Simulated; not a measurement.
SnF₄: what symmetry allows forces and stress to be

```
CELL_PARAMETERS angstrom
-2.02500 2.02500 3.96500
2.02500 -2.02500 3.96500
2.02500 2.02500 -3.96500
ATOMIC_POSITIONS crystal
Sn 0.00000 0.00000 0.00000
F 0.29256 0.23700 0.05556
F 0.76300 0.76300 0.00000
F 0.50000 0.00000 0.50000
F 0.00000 0.50000 0.50000
```

Method: DFT PBE, scalar-relativistic, plane waves, PAW.

Settings: cutoff 420 eV, Γ-centred mesh 8×8×8 on the computed 5-atom cell, Gaussian smearing of 0.02 eV; no spin polarisation.

This distorted cell has space group Cm, with 2 operations.

Problem. Without a calculation: in which directions can each atom feel a force?

Solution. A force must be left unchanged by every operation that keeps its atom in place, so it lies in the space that those operations leave fixed. Atoms that the group maps onto each other feel forces of one size.
```csv
atom,site symmetry,operations at the site,equivalent to atom,allowed force (Cartesian)
Sn1,m,2,1,"in the plane normal to (1.00, 0.00, 0.00)"
F2,m,2,2,"in the plane normal to (1.00, 0.00, 0.00)"
F3,m,2,3,"in the plane normal to (1.00, 0.00, 0.00)"
F4,m,2,4,"in the plane normal to (1.00, 0.00, 0.00)"
F5,m,2,5,"in the plane normal to (1.00, 0.00, 0.00)"
```

That leaves 10 independent force components of 15, tied by 2 conditions that the forces sum to zero, so 8 remain. A relaxation in this cell that keeps the symmetry moves the atoms in these directions alone.

Problem. And the stress tensor?

Solution. It must be invariant under the point group, which leaves 4 independent components: xz, xy vanish.

Problem. Do the computed values obey this?

Solution. Yes. Forces (eV/Å):
```
Sn1  0.000 -0.124  0.305
F2   0.000 -0.541  0.363
F3   0.000  0.232 -0.639
F4   0.000  0.425 -0.066
F5   0.000  0.008  0.037
```

Stress (GPa, compression positive, xx yy zz yz xz xy): 8.58 8.45 7.55 -1.05 0.00 0.00. The program imposes the same operations on density, forces and stress, so this confirms the analysis and is no independent test of the calculation.

The cell holds layers, and where no dispersion correction was added their binding is poorly described.

Run time: the PBE single point behind this (5 atoms in its input) took 53 s (wall time) on one thread (processor not recorded). The program was a development build.
